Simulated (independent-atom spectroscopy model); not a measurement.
Simulated microprobe data: single-scattering Monte Carlo (8000 tracks, Dirac elastic cross sections, Joy-Luo stopping), k-ratios against notional pure-element standards, absorption on the way out, no fluorescence or Coster-Kronig feeding. H to Be give no line.

Question: At 20 keV and take-off angle 40° a compound of density 16.72 g/cm³ gives the k-ratios Gd Lα 0.284, Ir Mα 0.559. It holds only these elements. What is its simplest formula?

Answer: The composition follows by iterating the matrix correction: GdIr₂, with mass fractions Gd 29.0 %, Ir 71.0 %. The matrix corrections, mass fraction over k-ratio, are Gd 1.02, Ir 1.27; the escaping fractions of the generated X-rays are Gd 0.88, Ir 0.51.

Run: 0.76 s of CPU time on 1 thread of Intel(R) Xeon(R) Processor @ 2.60GHz (shared host), peak memory 0.87 GiB. The time includes the standards where they had not yet been cached.
